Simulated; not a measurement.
Rb₂PdC₂ (P-3m1) from a database structure, relaxed with r2SCAN in a plane-wave code. It is trigonal, P-3m1 (No. 164); a = 5.382 Å, c = 5.274 Å in the conventional setting, 26.46 Å³ an atom. Rb is surrounded by 6 C at 3.15–3.58 Å; Pd is surrounded by 2 C at 2.01 Å; C is surrounded by 1 C at 1.26 Å and 1 Pd at 2.01 Å and 6 Rb at 3.15–3.58 Å.

The axes x, y and z are those of this cell:
```
Rb Pd C
1.0
     5.38195    0.00000    0.00000
    -2.69098    4.66091    0.00000
     0.00000    0.00000    5.27398
Rb Pd C
2 1 2
Direct
  0.33333 0.66667 0.28306
  0.66667 0.33333 0.71694
  0.00000 0.00000 0.00000
  0.00000 0.00000 0.61961
  0.00000 0.00000 0.38039
```

Unstrained: The PBE gap is direct at L: 1.584 eV. The r2SCAN gap is direct at L: 1.737 eV. With HSE06 the gap is 2.435 eV and direct, at L. Meshes: PBE 6×6×6, r2SCAN 6×6×6, HSE06 6×6×4. Strains are changes of length per length. After each strain the atoms were relaxed again with r2SCAN within the symmetry that the strain leaves, so tilts or polar shifts that break it weren't tested; points keep the names that they have in the unstrained zone. (Simulation; spin polarisation is off.)

Problem. Apply isotropic +2.4 % on every length. How far does the gap move, against the unstrained cell?

Solution. PBE: the gap goes from 1.584 to 1.623 eV (+0.039 eV); the edges move from L to A → L; least and direct gap lie within 0.04 eV, so its kind isn't settled. r2SCAN: the gap goes from 1.737 to 1.780 eV (+0.043 eV); the edges move from L to A → L; least and direct gap lie within 0.04 eV, so its kind isn't settled. HSE06: the gap goes from 2.435 to 2.500 eV (+0.065 eV). The r2SCAN energy rises by 17.2 meV an atom.

Spin-orbit coupling is left out.

The meshes of the hybrids are coarse, so their gaps aren't converged to the digits shown.

Wall times with 5 atoms in the input: PBE single point (2 runs), 1.4 s each; r2SCAN single point (2 runs), 2.8 to 3.1 s each; HSE06 single point (2 runs), 62 to 82 s each. They ran on 4 threads of Intel Xeon 6975P-C (Granite Rapids). Launch command: `dft run input.yaml --threads 4 --pin off --max-ram 4608MiB --backend cpu --events-out ev --progress --plain --runs-dir out`. Each time covers all that its run computed. The hosts were shared with other jobs. The program was a development build.
